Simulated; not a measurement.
Relax this structure to zero stress and force, keeping its symmetry:

```
Ba Ca
1.0
     8.90398    0.00000    0.00000
    -4.45199    7.71107    0.00000
     0.00000    0.00000    7.07319
Ba Ca
6 2
Cartesian
  2.2824 1.3178 5.3049
  6.6216 1.3178 5.3049
  4.4520 5.0756 5.3049
  2.1696 6.3933 1.7683
  -2.1696 6.3933 1.7683
  0.0000 2.6355 1.7683
  4.4520 2.5704 1.7683
  0.0000 5.1407 5.3049
```

The calculation used DFT PBE, scalar-relativistic, plane waves, PAW.

Cutoff 420 eV; k points 6×6×6 on the computed 8-atom cell (Γ-centred); Gaussian smearing, width 0.10 eV; no spin polarisation.

**Question.** What does it relax to?

**Answer.** The volume goes down by 2.81 Å³/atom to 57.90 Å³/atom, and the energy falls by 8.0 meV/atom. Final structure:
```
Ba Ca
1.0
     8.66285    0.00000    0.00000
    -4.33142    7.50225    0.00000
     0.00000    0.00000    7.12682
Ba Ca
6 2
Direct
  0.33666 0.16833 0.75000
  0.83167 0.16833 0.75000
  0.83167 0.66334 0.75000
  0.66334 0.83167 0.25000
  0.16833 0.83167 0.25000
  0.16833 0.33666 0.25000
  0.66667 0.33333 0.25000
  0.33333 0.66667 0.75000
```

Cost: 1 run of about 4.6 core-minutes, on Arm Neoverse V2 (shared hosts).